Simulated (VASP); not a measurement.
SiO2 (Quartz):

```
CELL_PARAMETERS angstrom
4.94376 0.00000 0.00000
-2.47188 4.28142 0.00000
0.00000 0.00000 5.45618
ATOMIC_POSITIONS crystal
Si 0.53453 0.00000 0.33333
Si 0.00000 0.53453 0.66667
Si 0.46547 0.46547 0.00000
O 0.13548 0.41015 0.88715
O 0.58985 0.72532 0.22049
O 0.27468 0.86452 0.55382
O 0.41015 0.13548 0.11285
O 0.72532 0.58985 0.77951
O 0.86452 0.27468 0.44618
```

The cell isn't the ideal one: a relaxed cell with its volume scaled by 1.02.

```yaml
Program: VASP 6.6.1
Task: relaxation of shape and atoms at fixed volume
Functional: PBE
Dispersion: D3(BJ)
Potentials_or_basis: VASP PAW PBE potentials, release 64 (Si, O)
Cutoff: 600 eV
k_mesh: 6 × 6 × 5
Occupations: gaussian, width 0.03 eV
Spin: no spin polarisation
```

At the start: pressure -3.6 GPa; volume 12.83 Å³/atom.

Problem. Where does the relaxation end?

Solution. Over 14 steps the energy falls by 2.3 meV/atom; space group P3_121 (No. 152, to 0.05 Å).

The path:
| step | energy change (eV) | largest force (eV/Å) | pressure (GPa) |
| --- | --- | --- | --- |
| 1 | 0.0000 | 0.2159 | -3.61 |
| 2 | -0.0104 | 0.1187 | -2.68 |
| 3 | -0.0147 | 0.0867 | -1.59 |
| 4 | -0.0169 | 0.1006 | -1.39 |
| 5 | -0.0177 | 0.1551 | -1.19 |
| 6 | -0.0183 | 0.1317 | -1.15 |
| 7 | -0.0197 | 0.0730 | -1.01 |
| 8 | -0.0197 | 0.0912 | -0.73 |
| 9 | -0.0202 | 0.0312 | -0.87 |
| 10 | -0.0202 | 0.0295 | -0.86 |
| 11 | -0.0204 | 0.0247 | -0.84 |
| 12 | -0.0206 | 0.0153 | -0.80 |
| 13 | -0.0206 | 0.0215 | -0.72 |
| 14 | -0.0207 | 0.0089 | -0.75 |

Final structure:
```xyz
9
Lattice="4.9493 0.0000 0.0000 -2.4746 4.2862 0.0000 0.0000 0.0000 5.4441" Properties=species:S:1:pos:R:3 pbc="T T T"
Si    2.6301    0.0000    1.8147
Si    3.6342    2.2777    3.6294
Si    1.1596    2.0085    0.0000
O    -0.3145    1.7653    4.8076
O     1.1031    3.1312    1.1782
O    -0.7886    3.6759    2.9929
O     1.6860    0.6103    0.6365
O     2.1602    2.5209    4.2658
O     3.5777    1.1550    2.4511
```

Run time: the PBE+D3(BJ) relaxation behind this (9 atoms in its input) needed 4.2 min of wall time on 4 MPI ranks of Intel Xeon Platinum 8259CL (Skylake/Cascade Lake). Command: `mpirun -np 4 vasp_std > vasp.out`. The host was shared with other jobs.
